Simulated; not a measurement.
Input file:

```yaml
crystal:
  lattice:
    - [-0.0341623465, 4.6175103466, 5.0388305447]
    - [4.6280502858, -0.0341623465, 5.0388305447]
    - [4.5938879392, 4.5833480001, 0.0]
  atoms:
    - { symbol: Cs, position: [0.749598265, 0.7486480077, 0.7711826719] }
    - { symbol: Cs, position: [0.2513519923, 0.250401735, 0.2694289447] }
    - { symbol: Cs, position: [0.4855166444, 0.5144833556, 0.4742168158] }
    - { symbol: Sb, position: [0.0135330984, -0.0135330984, -0.0148284324] }
basis:
  ecutwfc: 420
kpoints:
  mp_grid: { grid: [8, 8, 8] }
hamiltonian:
  xc: pbesol
scf:
  occupations: { method: gaussian, width: 0.05 }
output:
  forces: true
  stress: true
  eigenvalues: true
```

Launched with
```bash
dft run input.yaml --threads 1 --pin off --max-ram 1331MiB --backend cpu --events-out ev --progress --plain --runs-dir out
```

Level of theory: DFT PBEsol, scalar-relativistic, plane waves, PAW.

Part of what the program printed, abridged:

```
Pseudopotentials: kind: paw
Pseudopotential: Cs, paw, valence charge 9, recommended cutoff 420 eV (normal)
Pseudopotential: Sb, paw, valence charge 15, recommended cutoff 420 eV (normal)
Functional definition: PBEsol
Crystal: 4 atoms, lattice volume = 215.349 Å³
Basis set: ecut = 420 eV, 4225 PW (Γ), exchange–correlation on 96×96×90 points (8 copies of the dense FFT grid, shifted against one another)
Bands: 26, of which v1, the nominal top of the filled ones, is band 21 counted from 1 (20 counted from 0)
Symmetry: 2 space group operations
Space group: Cm (ITA 8), of the structure as read, at distance tolerance 6.0e-5 Å
k-points: 150 of 512 (time reversal used)
Initial density: superposition of atomic densities (neutral atoms: chi_scale 0, normalization atom), corrected by the library's trained network
Initial wavefunctions: pseudopotential atomic-orbital guess
Functional: x = pbesol(κ = 0.804, μ = 0.12345679), c = pbesol(β = 0.046)
SCF iter   1: F=—  HF=-23166.815376 eV  |F-HF|=—  |Δ(HF+E_count)|=         —  Δρ=1.62e-3  dr2=6.10e-3  ethr=1.77e-3  ⟨swp⟩=8.9  Hψ=20455  notcnv=0
SCF iter   2: F=—  HF=-23166.816875 eV  |F-HF|=—  |Δ(HF+E_count)|=   1.50e-3  Δρ=9.23e-4  dr2=3.04e-3  ethr=1.45e-5  ⟨swp⟩=2.1  Hψ=7514  notcnv=0  defer=12
SCF iter   3: F=—  HF=-23166.817084 eV  |F-HF|=—  |Δ(HF+E_count)|=   2.09e-4  Δρ=3.77e-4  dr2=8.02e-4  ethr=7.23e-6  ⟨swp⟩=3.0  Hψ=7319  notcnv=0  defer=14
SCF iter   4: F=—  HF=-23166.816938 eV  |F-HF|=—  |Δ(HF+E_count)|=   1.45e-4  Δρ=1.31e-4  dr2=6.29e-5  ethr=1.91e-6  ⟨swp⟩=2.0  Hψ=4351  notcnv=0  defer=13
SCF iter   5: F=—  HF=-23166.816942 eV  |F-HF|=—  |Δ(HF+E_count)|=   3.39e-6  Δρ=3.54e-5  dr2=4.68e-6  ethr=1.50e-7  ⟨swp⟩=3.0  Hψ=5699  notcnv=0  defer=13
SCF iter   6: F=—  HF=-23166.816942 eV  |F-HF|=—  |Δ(HF+E_count)|=   5.32e-7  Δρ=6.10e-6  dr2=1.58e-7  ethr=1.11e-8  ⟨swp⟩=2.0  Hψ=6859  notcnv=0  defer=16
SCF iter   7: F=-23166.816942 eV  HF=-23166.816942 eV  |F-HF|=5.09e-9  |Δ(HF+E_count)|=   2.08e-8  Δρ=1.63e-6  dr2=1.31e-8  ethr=2.38e-10  ⟨swp⟩=10.6  Hψ=20260  notcnv=0
SCF 1 converged in 7 iterations: F = -23166.816942 eV  dr2 = 1.31e-8
SCF converged after 7 iterations
Free energy (F): -23166.816942 eV
Harris-Foulkes:  -23166.816942 eV  (|F-HF|=5.09e-9)
Internal energy: -23166.816942 eV  (E = F + TS)
E sigma→0 (E₀):  -23166.816942 eV
Entropy (-TS):    0.000000 eV ( 0.000 meV/atom)
Fermi energy:    5.363046 eV
--- Per-component energies (eV) ---
  E_band       = -382.424262
  E_kinetic    = 632.948556
  E_local      = -2869.307143  (includes V_loc(G=0)·N_el)
  E_nonlocal   = 457.986771
  E_hartree    = 1215.443544
  E_xc         = -654.624244
  E_vxc        = -473.940816  (∫ρ·V_xc dr)
  E_paw        = -19451.063388  (= ΣΔE_a)
  E_vpaw       = -560.995040  (= ΣTr[D̂ρ^β])
  E_aug_tail   = -0.000006  (compensation charges beyond the density's cutoff)
  E_ewald      = -2498.965370
  E_core_change = 0.764337  (= ΣΔE_core)
  E_smearing   =  0.000000  (= −TS)
--- Forces (eV/Å), atoms counted from 1 ---
  atom   1  Cs    -0.13775299    -0.13573633     0.03606622
  atom   2  Cs    -0.13775299    -0.13573633    -0.03606622
  atom   3  Cs     0.13289540     0.14473726     0.00000000
  atom   4  Sb     0.14268459     0.12678396     0.00000000
--- Stress (GPa, compression-positive) ---
       -1.122725       0.175622       0.000000
        0.175622      -1.133937       0.000000
        0.000000       0.000000      -1.236109
  P = ⅓ Tr σ = -1.1643 GPa (-11.643 kbar)
--- Band table (eV; the first three rows and the last of 150) ---
  k-point 0: bands = ["-21.8968", "-21.8954", "-21.8942", "-21.8866", "-21.8845", "-18.2845", "-17.4414", "-17.4096", "-5.3148", "-5.1849", "-5.0921", "-4.4471", "-4.4062", "-4.2610", "-4.0863", "-4.0852", "-4.0679", "-2.0250", "4.8142", "4.8707", "4.9233", "5.5150", "6.3833", "6.6470", "8.0753", "8.1728"]
  k-point 1: bands = ["-21.8968", "-21.8954", "-21.8942", "-21.8866", "-21.8845", "-18.2833", "-17.4412", "-17.4113", "-5.3180", "-5.1907", "-5.1005", "-4.4299", "-4.3852", "-4.2486", "-4.1163", "-4.0943", "-4.0787", "-1.9940", "4.6392", "4.8346", "4.8661", "5.9262", "6.5679", "6.7972", "7.8960", "8.1051"]
  k-point 2: bands = ["-21.8968", "-21.8954", "-21.8942", "-21.8866", "-21.8845", "-18.2803", "-17.4400", "-17.4161", "-5.3230", "-5.2039", "-5.1204", "-4.3857", "-4.3391", "-4.2344", "-4.1890", "-4.1178", "-4.0816", "-1.9301", "4.4520", "4.8120", "4.8343", "6.5595", "7.0604", "7.1673", "7.5251", "7.9809"]
  k-point 149: bands = ["-21.8968", "-21.8954", "-21.8942", "-21.8866", "-21.8845", "-18.2732", "-17.4493", "-17.4159", "-5.2783", "-5.2284", "-5.1862", "-4.4590", "-4.2484", "-4.2284", "-4.1827", "-4.1263", "-4.0822", "-1.8175", "4.3165", "5.1985", "5.2092", "6.3354", "6.4112", "7.3086", "7.5792", "7.7837"]
```

The run converged.

Run time: the PBEsol single point behind this (4 atoms in its input) took 88 s of wall time on one thread (processor not recorded). The program was a development build.
